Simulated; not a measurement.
Could SnPt$_{3}$ exist in this structure?

Plane-wave DFT with scalar-relativistic PAW potentials. The crystal relaxes under PBE to Pm-3m with a = 4.061 Å, 16.74 Å³/atom. No spin polarisation.

```xyz
4
Lattice="4.0606 0.0000 0.0000 0.0000 4.0606 0.0000 0.0000 0.0000 4.0606" Properties=species:S:1:pos:R:3 pbc="T T T"
Sn    0.0000    0.0000    0.0000
Pt    0.0000    2.0303    2.0303
Pt    2.0303    0.0000    2.0303
Pt    2.0303    2.0303    0.0000
```

Task: Test it against the elements, against displacements at the zone centre and against strain.

Result:
- Energy over the elements: -0.367 eV/atom (PBE, standard states in the same functional, gases uncorrected)
- Optical modes at Γ: all 9 real, 92 to 180 cm⁻¹ (LDA, no gap at this level, so no LO-TO term)
- Least eigenvalue of the elastic tensor: 81 GPa (LDA, smearing 0.15 eV on a cell relaxed with it; where the run has no gap this value hangs on mesh and smearing)

It passes all three tests. So it is a local minimum against everything tried and bound against the elements. Modes at other wave vectors, other structures and decomposition into other compounds weren't tested here. The modes and the tensor belong to cells relaxed at their own level (15.77 Å³/atom for the tensor), not to the cell shown; modes and shear constants soften as a cell grows, so the larger cell shown may fail a test that the smaller one passes.

Spin-orbit coupling is left out, which matters for the bands of heavy elements.

Cost: 7 timed runs behind this needed 4.2 s to 2.9 min of wall time each (median 19 s), on one thread of Intel Xeon 6975P-C (Granite Rapids) or Intel Xeon Platinum 8259CL (Skylake/Cascade Lake), where recorded. Among them: PBE cell relaxation (4 atoms), 19 s; LDA elastic-constant run (4 atoms), 80 s; LDA phonon run, 2.9 min. Each time covers all that its run computed. Some hosts were shared, and the program was a development build.
